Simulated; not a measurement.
Crystal: Li2O.

```
O Li
1.0
     0.00000    2.32685    2.32685
     2.32685    0.00000    2.32685
     2.32685    2.32685    0.00000
O Li
1 2
Direct
  0.00000 0.00000 0.00000
  0.25000 0.25000 0.25000
  0.75000 0.75000 0.75000
```

The cell comes from a database or a generator and needn't be the stable form of this composition.

| Item | Value |
| --- | --- |
| Program | unnamed code |
| Task | relaxation of cell and atoms |
| Functional | HSE06 |
| Potentials or basis | built-in PAW |
| Cutoff | 420 eV (not typed: the program's choice for these potentials) |
| k mesh | 6 × 6 × 6 |
| Occupations | fermi-dirac, width 0.05 eV |
| Spin | no spin polarisation |

At the start: volume 8.40 Å³/atom.

Question: Where does the relaxation end?

Answer: It ends after 7 steps and the volume is 7.94 Å³/atom (-5.5 %); space group Fm-3m (No. 225, to 0.05 Å).

Step by step:
| step | energy change (eV) | largest force (eV/Å) | volume (Å³) |
| --- | --- | --- | --- |
| 1 | 0.0000 | 0.0000 | 25.20 |
| 2 | -0.0122 | 0.0000 | 24.72 |
| 3 | -0.0225 | 0.0000 | 23.80 |
| 4 | -0.0224 | 0.0000 | 23.86 |
| 5 | -0.0205 | 0.0000 | 23.86 |
| 6 | -0.0206 | 0.0000 | 23.81 |
| 7 | -0.0204 | 0.0000 | 23.81 |

Final structure:
```
O Li
1.0
     0.00000    2.28346    2.28346
     2.28346    0.00000    2.28346
     2.28346    2.28346    0.00000
O Li
1 2
Cartesian
  0.0000 0.0000 0.0000
  1.1417 1.1417 1.1417
  3.4252 3.4252 3.4252
```

Caveat: the plane-wave basis is chosen anew once the cell has moved, so the energies of steps on either side of that aren't comparable; the pressure holds a Pulay correction of +0.4 GPa for the finite cutoff; the PAW data sets come from PBE, with cores solved anew for the run's functional, which leaves a small shift of forces and pressure.

The HSE06 cell relaxation behind this (3 atoms in its input) took 51 s of wall time on one NVIDIA H100 GPU, with 2 threads of AMD EPYC 7R13 (Zen 3). The host was shared, and the program was a development build.
